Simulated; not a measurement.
**YOF, settings compared**

The command:

```bash
dft run input.yaml --threads 1 --pin off --max-ram 2560MiB --backend cpu --events-out ev --progress --plain --runs-dir out
```

The input file (plane waves):

```yaml
crystal:
  lattice:
    - [3.828185, 0.0, 0.0]
    - [-1.914092, 3.315307, 0.0]
    - [-1.914092, 1.105102, 6.348385]
  atoms:
    - { symbol: "Y", position: [0.2412, 0.7588, 0.7236] }
    - { symbol: "Y", position: [0.7588, 0.2412, 0.2764] }
    - { symbol: F, position: [0.372, 0.628, 0.116] }
    - { symbol: F, position: [0.628, 0.372, 0.884] }
    - { symbol: O, position: [0.117, 0.883, 0.351] }
    - { symbol: O, position: [0.883, 0.117, 0.649] }
  symmetry: { tolerance: 0.0003 }
kpoints:
  mp_grid: { grid: [6, 6, 6], shift: [0, 0, 0] }
magnetization:
  spin_polarized: false
scf:
  occupations: { method: fermi_dirac }
hamiltonian:
  pseudopotentials: { kind: paw }
  xc: pbe
basis:
  ecutwfc: 420
output:
  forces: true
  stress: true
  eigenvalues: true
```

Origin of the cell: a database entry, scaled a little.

The smearing width isn't typed, so it takes its default of 0.1 eV.

Output of this run (shortened):

```
SCF iter   1: F=—  HF=-10461.574385 eV  Δρ=1.67e-3  dr2=2.86e-3
SCF iter   2: F=—  HF=-10461.573469 eV  Δρ=9.96e-4  dr2=6.12e-4
SCF iter   3: F=—  HF=-10461.573586 eV  Δρ=3.70e-4  dr2=1.95e-4
SCF iter   4: F=—  HF=-10461.573607 eV  Δρ=1.23e-4  dr2=8.32e-6
SCF iter   5: F=—  HF=-10461.573527 eV  Δρ=6.93e-5  dr2=2.91e-6
SCF iter   6: F=—  HF=-10461.573527 eV  Δρ=1.23e-5  dr2=1.43e-7
SCF iter   7: F=-10461.573528 eV  HF=-10461.573528 eV  Δρ=3.95e-6  dr2=1.84e-8
SCF 1 converged in 7 iterations: F = -10461.573528 eV  dr2 = 1.84e-8
SCF converged after 7 iterations
Free energy (F): -10461.573528 eV
Harris-Foulkes:  -10461.573528 eV  (|F-HF|=3.34e-8)
Internal energy: -10461.573528 eV  (E = F + TS)
E sigma→0 (E₀):  -10461.573528 eV
Fermi energy:    10.328387 eV
--- Per-component energies (eV) ---
  E_band       = -220.477414
  E_kinetic    = 1377.979012
  E_local      = -2770.919298  (includes V_loc(G=0)·N_el)
  E_nonlocal   = 341.225237
  E_hartree    = 969.243762
  E_xc         = -658.758764
  E_vxc        = -797.429688  (∫ρ·V_xc dr)
  E_paw        = -6367.797252  (= ΣΔE_a)
  E_vpaw       = -309.829593  (= ΣTr[D̂ρ^β])
  E_aug_tail   = 0.009102  (compensation charges beyond the density's cutoff)
  E_ewald      = -3352.555327
  E_smearing   = -0.000000  (= −TS)
  Σ components = -10461.573528   (vs F -10461.573528, Δ=0.00e0)
--- Forces (eV/Å), atoms counted from 1 ---
  atom   1  Y      0.000000    -0.000000     0.117253
  atom   2  Y     -0.000000     0.000000    -0.117253
  atom   3  F     -0.000000     0.000000    -0.368602
  atom   4  F      0.000000    -0.000000     0.368602
  atom   5  O      0.000000    -0.000000     0.973080
  atom   6  O     -0.000000     0.000000    -0.973080
  max |Σ_I F_I| component: 3.33e-16 eV/Å
--- Stress (GPa, compression-positive) ---
        0.686678       0.000000      -0.000000
        0.000000       0.686678       0.000000
       -0.000000       0.000000      -1.998066
  P = ⅓ Tr σ = -0.2082 GPa (-2.082 kbar)
```

The same input was run again with these changes:

1. `basis.ecutwfc` 420 → "350 eV"; `kpoints.mp_grid.grid` [6, 6, 6] → [2, 2, 2]
2. `kpoints.mp_grid.shift` [0, 0, 0] → [0.5, 0.5, 0.5]
3. `kpoints.mp_grid.grid` [6, 6, 6] → [5, 5, 5]
4. `kpoints.mp_grid.grid` [6, 6, 6] → [1, 1, 1]; `scf.max_iter` default → 100

```csv
run,end,SCF iterations,P (GPa),max force component (eV/Å),moment (μB),ΔE(σ→0) (meV/atom)
base,converged,7,-0.21,0.973,–,0
1,converged,7,0.62,0.970,–,92.84
2,converged,7,-0.21,0.973,–,0.03
3,converged,7,-0.21,0.973,–,0.03
4,converged,8,-12.43,0.331,–,-378.30
```

Energies are compared only where functional, datasets, charge and starting cell are the same.

Not properties of the system: run 1 (too coarse or loose: `basis.ecutwfc` = "350 eV", `kpoints.mp_grid.grid` = [2, 2, 2]), run 4 (one k-point for a small cell).

Run 1: the cutoff lies below the datasets' advice.
Run 2: the k mesh keeps only part of the crystal's symmetry.

The base run took 2 s on 1 thread of Intel(R) Xeon(R) 6975P-C (Granite Rapids) (shared host), peak memory 0.41 GiB, from the program's own first density.
